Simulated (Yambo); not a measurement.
Input of a Yambo 5.3.0 run:

File optics1.in:

```
optics
chi
Chimod= "HARTREE"
% BndsRnXd
 1 | 35 |
%
NGsBlkXd= 3 Ry
% LongDrXd
 1 | 0 | 0 |
%
% QpntsRXd
 1 | 1 |
%
% EnRngeXd
 0 | 20 | eV
%
% DmRngeXd
 0.1 | 0.1 | eV
%
ETStpsXd= 200
```

scf.in

```
&CONTROL
  calculation = 'scf'
  prefix = 'pwscf'
  outdir = './tmp'
  pseudo_dir = './pseudo'
/
&SYSTEM
  ibrav = 0
  nat = 2
  ntyp = 2
  ecutwfc = 88
  nbnd = 16
  occupations = 'smearing'
  smearing = 'fd'
  degauss = 0.00367493
  force_symmorphic = .true.
/
&ELECTRONS
  conv_thr = 4d-10
  electron_maxstep = 120
  mixing_beta = 0.5
/
ATOMIC_SPECIES
Se    78.9710 Se.upf
Be     9.0122 Be.upf
CELL_PARAMETERS angstrom
   0.0000000000    2.5350000000    2.5350000000
   2.5350000000    0.0000000000    2.5350000000
   2.5350000000    2.5350000000    0.0000000000
ATOMIC_POSITIONS crystal
Se     0.7500000000    0.7500000000    0.7500000000
Be     0.0000000000    0.0000000000    0.0000000000
K_POINTS automatic
10 10 10 0 0 0
```

File nscf.in:

```
&CONTROL
  calculation = 'nscf'
  prefix = 'pwscf'
  outdir = './tmp'
  pseudo_dir = './pseudo'
/
&SYSTEM
  ibrav = 0
  nat = 2
  ntyp = 2
  ecutwfc = 88
  nbnd = 40
  occupations = 'fixed'
  force_symmorphic = .true.
/
&ELECTRONS
  conv_thr = 1d-08
  diago_full_acc = .true.
  diago_thr_init = 1d-06
/
ATOMIC_SPECIES
Se    78.9710 Se.upf
Be     9.0122 Be.upf
CELL_PARAMETERS angstrom
   0.0000000000    2.5350000000    2.5350000000
   2.5350000000    0.0000000000    2.5350000000
   2.5350000000    2.5350000000    0.0000000000
ATOMIC_POSITIONS crystal
Se     0.7500000000    0.7500000000    0.7500000000
Be     0.0000000000    0.0000000000    0.0000000000
K_POINTS automatic
10 10 10 0 0 0
```

Potentials or basis: PseudoDojo 0.4.1 SR PBEsol standard.

Command:

```console
$ OMP_NUM_THREADS=1 pw.x -in scf.in > scf.out
$ OMP_NUM_THREADS=1 pw.x -in nscf.in > nscf.out
$ cd tmp/pwscf.save; p2y; mv SAVE ../..; cd ../..
$ OMP_NUM_THREADS=1 yambo
$ OMP_NUM_THREADS=1 yambo -F optics1.in -J optics1 -C optics1_out
```

**Question.** What does it give for the electronic dielectric constant along the field?

**Answer.** 5.86.

**Question.** What does it give for the electronic dielectric constant along the field, independent particles?

**Answer.** 6.59.

**Question.** Predict the band gap on the k mesh, mean-field level.

**Answer.** 2.39 eV, indirect (least direct gap 4.55 eV).

Dielectric function (along the field direction of the input):
```csv
energy (eV),real part,imaginary part
0.30,5.87,0.07
1.31,6.05,0.08
2.31,6.52,0.10
3.32,7.52,0.17
4.42,10.72,0.75
5.43,14.74,10.84
6.43,-2.42,11.63
7.54,-4.31,9.69
8.54,-3.87,3.32
9.55,-0.88,4.13
10.65,-2.59,2.16
11.66,-0.83,1.19
12.66,-0.98,1.39
13.77,-0.82,1.09
14.77,-0.61,0.75
15.78,-0.32,0.74
16.88,-0.32,0.53
17.89,-0.07,0.39
18.89,-0.08,0.52
20.00,0.16,0.31
```

Caveat: spectra need much finer meshes, so this one isn't converged; these spectra lack excitons. PBEsol gaps usually lie below the measured ones, often by a third to a half.

The Yambo run behind this (2 atoms in its input) needed 9.7 s of wall time on one thread of Intel Xeon 6975P-C (Granite Rapids). The host was shared with other jobs, which can slow a run. The ground-state run before it isn't counted.
